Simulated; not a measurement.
The system is EuMg2Sb2.

```
CELL_PARAMETERS angstrom
4.69500 0.00000 0.00000
-2.34750 4.06599 0.00000
0.00000 0.00000 7.72400
ATOMIC_POSITIONS crystal
Eu 0.00000 0.00000 0.00000
Sb 0.33333 0.66667 0.25290
Sb 0.66667 0.33333 0.74710
Mg 0.66667 0.33333 0.36920
Mg 0.33333 0.66667 0.63080
```

Base run:

```yaml
Program: an electronic-structure code
Functional: HSE06
Potentials_or_basis: built-in PAW
Cutoff: 420 eV
Density_cutoff: 1680 eV
k_mesh: 4 × 4 × 4
Occupations: fermi-dirac, width 0.05 eV
Spin: collinear spin, ferromagnetic start
Starting_moments: "[7.0, 0.0, 0.0, 0.0, 0.0] μB"
```

Its results: band gap on the k mesh 0.89 eV, indirect (least direct gap 1.83 eV); net moment 7.00 μB per cell; site moments Eu +6.96; Sb -0.02; Mg -0.01 μB; largest force 0.079 eV/Å.

Task: The run is repeated on the same cell with these changes: functional from HSE06 to PBE0. What comes out?

Result: Band gap on the k mesh 1.50 eV, indirect (least direct gap 2.45 eV); net moment 7.00 μB per cell; site moments Eu +6.96; Sb -0.02; Mg -0.01 μB; largest force 0.078 eV/Å.

Caveats: the magnetic or orbital state may not be the lowest; spin-orbit coupling is left out, which moves the levels of the heavy elements; a cell with one magnetic atom can't hold antiferromagnetic order, which such compounds often take; the PAW data sets come from PBE, with cores solved anew for the run's functional, which leaves a small shift of forces and pressure.

Not every run made on this cell is shown here.

Wall times with 5 atoms in the input: PBE0 single point, 51 s; HSE06 band structure, 3 min. They ran on one NVIDIA H100 GPU, with 2 threads of AMD EPYC 7R13 (Zen 3). Each time covers all that its run computed. The hosts were shared with other jobs. The program was a development build.
